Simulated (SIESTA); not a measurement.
Co: equation of state with LDA

Co:

```
CELL_PARAMETERS angstrom
2.47056 0.00000 0.00000
-1.23528 2.13957 0.00000
0.00000 0.00000 8.08823
ATOMIC_POSITIONS crystal
Co 0.66667 0.33333 0.75000
Co 0.00000 0.00000 0.50000
Co 0.33333 0.66667 0.25000
Co 0.00000 0.00000 0.00000
```

* Program: SIESTA 5.4.2
* Task: equation of state
* Functional: LDA
* Potentials or basis: PseudoDojo 0.4 standard (LDA files)
* Basis: DZP (energy shift 0.003 Ry; two zetas on semicore shells)
* Grid cutoff: 800 Ry
* Energy shift: 0.003 Ry
* k mesh: 9 × 9 × 3
* Occupations: fermi-dirac, width 0.05 eV
* Spin: collinear spin, ferromagnetic start
* Starting moments: [2.0, 2.0, 2.0, 2.0] μB

```yaml
Equilibrium_volume: "10.02 Å³/atom (rough: see the caveat)"
Bulk_modulus_at_fixed_shape_and_positions: 292 GPa (rough)
```

Energy against volume, from the lowest point:
| volume (Å³/atom) | energy (meV/atom) |
| --- | --- |
| 10.047 | 0.00 |
| 10.261 | 4.76 |
| 10.475 | 16.79 |
| 10.688 | 35.08 |
| 10.902 | 58.83 |
| 11.116 | 87.37 |
| 11.330 | 120.16 |

All runs of the series together: 19 min on 1 thread of Arm Neoverse V1 (shared host).

Caveat: the minimum lies near or beyond the end of the volumes run; short orbitals over semicore shells can move pressures by several GPa; the cell was scaled at fixed shape and fractional positions, which overstates the stiffness of a crystal with free parameters, most of all of layers and chains; the basis of atomic orbitals isn't converged, which shifts pressures, moduli and gaps.
